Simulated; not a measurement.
Crystal: CsI.

```
Cs I
1.0
     4.56670    0.00000    0.00000
     0.00000    4.56670    0.00000
     0.00000    0.00000    4.56670
Cs I
1 1
Direct
  0.00000 0.00000 0.00000
  0.50000 0.50000 0.50000
```

* Program: an electronic-structure code
* Task: relaxation of cell and atoms
* Functional: LDA
* Potentials or basis: built-in PAW
* Cutoff: 420 eV (not typed: the program's choice for these potentials)
* k mesh: 6 × 6 × 6
* Occupations: fermi-dirac, width 0.05 eV
* Spin: no spin polarisation

At the start: volume 47.62 Å³/atom.

Task: Where does the relaxation end?

Result: It ends after 6 steps and the volume is 42.64 Å³/atom (-10.4 %); space group Pm-3m (No. 221, to 0.05 Å).

The path:
```tsv
step	energy change (eV)	largest force (eV/Å)	volume (Å³)
1	0.0000	0.0000	95.24
2	-0.0286	0.0000	91.50
3	-0.0482	0.0000	83.53
4	-0.0499	0.0000	85.55
5	-0.0500	0.0000	85.29
6	-0.0491	0.0000	85.29
```

Final structure:
```
CELL_PARAMETERS angstrom
4.40182 0.00000 0.00000
0.00000 4.40182 0.00000
0.00000 0.00000 4.40182
ATOMIC_POSITIONS crystal
Cs 0.00000 0.00000 0.00000
I 0.50000 0.50000 0.50000
```

Caveat: the plane-wave basis is chosen anew once the cell has moved, so the energies of steps on either side of that aren't comparable; the volume moved by -10 % from the deposited cell, more than functionals usually miss; the PAW data sets come from PBE, with cores solved anew for the run's functional, which leaves a small shift of forces and pressure.

Run time: the LDA cell relaxation behind this (2 atoms in its input) took 4.4 s of wall time on 2 threads of AMD EPYC 7R13 (Zen 3), with a peak memory of 0.43 GiB. The command was `dft run input.yaml --threads 2 --pin off --max-ram 5632MiB --backend cpu --events-out ev --progress --plain --runs-dir out`. The host was shared, so the time is rough. The program was a development build.
